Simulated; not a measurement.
HgF, DFT, PBEsol, PAW with the program's default frozen-core files, scalar-relativistic, run on 1 thread of Arm Neoverse V2 on a shared host.

The cell comes from COD entry 9008977, which wasn't checked; take it as a given geometry. The listed cell was then made from it by scaling, straining or moving an atom.

Command: `dft run input.yaml --threads 1 --pin off --max-ram 4096MiB --backend cpu --events-out ev --progress --plain --runs-dir out`

```yaml
crystal:
  lattice:
    - [-1.8360797789, 1.8360797789, 5.4681064453]
    - [1.8360797789, -1.8360797789, 5.4681064453]
    - [1.8360797789, 1.8360797789, -5.4681064453]
  atoms:
    - { symbol: Hg, position: [0.111, 0.111, 0.0] }
    - { symbol: Hg, position: [0.889, 0.889, 0.0] }
    - { symbol: F, position: [0.323, 0.323, 0.0] }
    - { symbol: F, position: [0.677, 0.677, 0.0] }
kpoints:
  mp_grid: { grid: [10, 10, 10] }
scf:
  occupations: { method: fermi_dirac, width: 0.02 }
hamiltonian:
  xc: pbesol
  pseudopotentials: { kind: paw }
output:
  forces: true
  stress: true
  eigenvalues: true
  efg: { contact_densities: true }
```

**Question.** How large is the problem that the program sets up?

**Answer.** 102 irreducible k-points, 1423 plane waves at Γ, 33 bands.

**Question.** Estimate the wall time and the peak memory.

**Answer.** 11 s of wall time for 7 SCF iterations, with a peak of 0.49 GiB. Times on shared machines scatter by tens of per cent.

**Question.** And the same cell and mesh by crystal-made all-electron datasets, asked for forces, stress, eigenvalues, efg, on the same hardware?

**Answer.** 32 s, peak memory 1 GiB.
